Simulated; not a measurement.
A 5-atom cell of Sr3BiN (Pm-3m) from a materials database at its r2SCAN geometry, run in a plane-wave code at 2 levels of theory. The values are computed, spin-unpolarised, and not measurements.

The LDA input:
```yaml
crystal:
  lattice:
    - [5.2243383197, 0.0, 0.0]
    - [0.0, 5.2243383197, 0.0]
    - [0.0, 0.0, 5.2243383197]
  atoms:
    - { symbol: Sr, position: [0.5, 0.5, 0.0] }
    - { symbol: Sr, position: [0.0, 0.5, 0.5] }
    - { symbol: Sr, position: [0.5, 0.0, 0.5] }
    - { symbol: Bi, position: [0.0, 0.0, 0.0] }
    - { symbol: "N", position: [0.5, 0.5, 0.5] }
kpoints:
  mp_grid: { grid: [6, 6, 6] }
  band_path:
    path: [[0.0, 0.0, 0.0], [0.0, 0.5, 0.0], [0.5, 0.5, 0.0], [0.5, 0.5, 0.5]]
    npoints: 1
hamiltonian:
  xc: lda
scf:
  occupations: { method: fixed }
  n_extra_bands: 5
output:
  forces: true
  stress: true
  eigenvalues: true
  write_density: true
  write_potential: true
  elf: true
  volumetric_format: npy
```

Main results, then, where recorded, the levels near the gap in eV from the Fermi energy (columns number the bands from 0), one row a point of the path (Γ, X, M, R):
```
Crystal: 5 atoms, lattice volume = 142.592 Å³
Symmetry: 48 space group operations
Space group: Pm-3m (ITA 221)
```
```
Basis set: ecut = 420 eV, 2801 PW (Γ)
k-points: 20 of 216
SCF 1 converged in 7 iterations: F = -22797.653733 eV  dr2 = 1.44e-8
Free energy (F): -22797.653733 eV
Fermi energy:    8.498439 eV
--- Stress (GPa, compression-positive) ---
       -3.093716       0.000000       0.000000
        0.000000      -3.093716       0.000000
        0.000000       0.000000      -3.093716
  P = ⅓ Tr σ = -3.0937 GPa (-30.937 kbar)
```
```tsv
band_20	band_21	band_22	band_23	band_24	band_25	band_26	band_27
-0.905	-0.905	0.000	0.000	0.000	0.250	0.250	0.316
-1.790	-1.215	-1.215	-0.645	-0.645	1.478	1.617	1.856
-2.743	-1.474	-1.467	-1.467	-0.919	2.010	2.831	2.831
-2.396	-2.396	-1.525	-1.525	-1.525	1.823	1.823	1.823
```

LDA gives a direct gap of 0.25 eV at Γ.

**Question.** Another run on the same cell gave
```
Basis set: ecut = 420 eV, 2801 PW (Γ)
k-points: 10 of 64
SCF 1 stopped early in 6 iterations: F = -23117.003131 eV  dr2 = 1.02e-6
SCF 2 stopped early in 10 iterations: F = -23150.307316 eV  dr2 = 2.66e-4
hybrid outer 1: dexx = +1.328e0 eV, tail = 4.85e-3 eV
SCF 3 converged in 7 iterations: F = -23150.303159 eV  dr2 = 1.27e-9
hybrid outer 2: dexx = +4.529e-4 eV, tail = 3.19e-5 eV, Δε = 3.48e-2 eV
SCF 4 converged in 4 iterations: F = -23150.303238 eV  dr2 = 6.35e-9
hybrid outer 3: dexx = +3.039e-6 eV, tail = 2.56e-7 eV, Δε = 2.53e-3 eV, ΔF = 7.89e-30 eV/Å
SCF 5 converged in 2 iterations: F = -23150.303239 eV  dr2 = 5.99e-9
hybrid outer 4: dexx = +3.084e-8 eV, tail = 1.62e-8 eV, Δε = 1.17e-4 eV, ΔF = 7.17e-30 eV/Å
Free energy (F): -23150.303239 eV
Fermi energy:    6.845510 eV
--- Stress (GPa, compression-positive) ---
        3.578698       0.000000       0.000000
        0.000000       3.578698       0.000000
        0.000000       0.000000       3.578698
  P = ⅓ Tr σ = 3.5787 GPa (35.787 kbar)
```
```tsv
band_20	band_21	band_22	band_23	band_24	band_25	band_26	band_27
-1.600	-1.600	0.000	0.000	0.000	6.028	6.028	6.675
-3.066	-1.591	-1.591	-1.035	-1.035	7.419	7.888	8.785
-3.895	-1.977	-1.977	-1.877	-1.370	8.151	9.203	9.477
-3.713	-3.713	-1.814	-1.814	-1.814	8.116	8.116	8.116
```
Which level of theory gave it?

**Answer.** It is Hartree-Fock, judged by the exchange loop and the size of the gap (a near hybrid could fit too), on 4×4×4; the blocks that differ from the first input, but for the band path:
```yaml
kpoints:
  mp_grid: { grid: [4, 4, 4] }
hamiltonian:
  xc: hf
```
With Hartree-Fock the gap is 6.03 eV and direct, at Γ. At this geometry Hartree-Fock finds +3.6 GPa, compression counted positive: its own equilibrium volume is larger. (The program warns that its thresholds are loose for a hybrid's stress.)

The hybrids run on coarser meshes, which limits their stresses and small splittings of levels.

Totals of different functionals can't be compared.

Spin-orbit coupling is left out; in compounds of Pb, Bi, Tl or Hg it can lower a gap by up to about 1 eV, split its edges or invert the bands.

Run times: 5 timed runs behind this (inputs of 5 atoms) took 1.4 to 43 s of wall time each (median 2.5 s), on 4 threads of Intel Xeon Platinum 8488C (Sapphire Rapids). For example: LDA single point, 1.4 s; r2SCAN relaxation, 5.7 s. Launch command: `dft run input.yaml --threads 4 --pin off --max-ram 5529MiB --backend cpu --events-out ev --progress --plain --runs-dir out`. Each time covers all that its run computed. The hosts were shared with other jobs. The program was a development build.
